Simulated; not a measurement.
The system is CaMoO4 (powellite).

```xyz
12
Lattice="-2.6118 2.6118 5.7142 2.6118 -2.6118 5.7142 2.6118 2.6118 -5.7142" Properties=species:S:1:pos:R:3 pbc="T T T"
Mo    0.0000    0.0000    5.7142
Mo    2.6118    0.0000    2.8571
Ca    0.0000    0.0000    0.0000
Ca    0.0000    2.6118    2.8571
O     1.3406    0.7734    1.8926
O     0.7734    1.2712    4.7497
O     3.8830   -0.7734    1.8926
O     1.8384    1.3406   -0.9646
O     1.2712   -0.7734    6.6788
O     1.8384   -1.2712    3.8217
O     1.3406    3.3852    0.9646
O     3.3852    1.2712    3.8217
```

```yaml
Program: an electronic-structure code
Task: single point
Functional: PBE
Potentials_or_basis: built-in PAW
Cutoff: "420 eV (not typed: the program's choice for these potentials)"
k_mesh: 7 × 7 × 7
Occupations: fermi-dirac, width 0.05 eV
Spin: no spin polarisation
```

On this cell: pressure 4.8 GPa; largest force 0.465 eV/Å; band gap on the k mesh 3.48 eV, direct.

The same run follows on a disturbed copy (atoms moved at random, drawn with an rms of 0.05 Å):

```
Mo Ca O
1.0
    -2.61180    2.61180    5.71425
     2.61180   -2.61180    5.71425
     2.61180    2.61180   -5.71425
Mo Ca O
2 2 8
Direct
  0.49968 0.49289 0.99106
  0.24710 0.74978 0.49768
  0.00320 0.99931 0.00100
  0.74511 0.23975 0.48918
  0.30497 0.42678 0.39759
  0.65228 0.56882 0.38397
  0.01741 0.91296 0.59933
  0.17952 0.26707 0.61204
  0.42971 0.82890 0.08413
  0.09778 0.68272 0.10771
  0.72731 0.33924 0.89669
  0.57823 0.98178 0.89373
```

Question: What changes?

Answer: The energy moves by +16.4 meV/atom; pressure 6.7 GPa; largest force 3.004 eV/Å; band gap on the k mesh 3.47 eV, direct.

Forces on the atoms (eV/Å):
```
Mo   2.662 -0.558  1.276
Mo   1.089 -0.210  0.888
Ca  -0.176 -0.061 -0.067
Ca   0.072 -0.012  0.127
O   -1.352  0.879 -1.039
O    0.280  1.123 -0.755
O    0.154 -0.433 -0.097
O   -0.989 -1.567 -1.189
O   -0.559  0.376 -0.428
O   -0.020 -0.550  0.084
O   -1.237  0.791  0.877
O    0.075  0.220  0.322
```

Stress tensor (GPa, compression positive):
```
 6.39  0.27 -0.52
 0.27  7.56  1.11
-0.52  1.11  6.19
```

Caveats: odd divisions of the mesh miss points on the zone boundary, where band edges often lie, so the gap on the mesh can be too wide.

A k mesh can miss the band edges.

Of two timed runs behind this (PBE single point; inputs of 12 atoms), the shorter took 6.7 s of wall time and the longer 50 s, on 4 threads of Arm Neoverse V2. Launch command: `dft run input.yaml --threads 4 --pin off --max-ram 11264MiB --backend cpu --events-out ev --progress --plain --runs-dir out`. The hosts were shared with other jobs. The program was a development build.
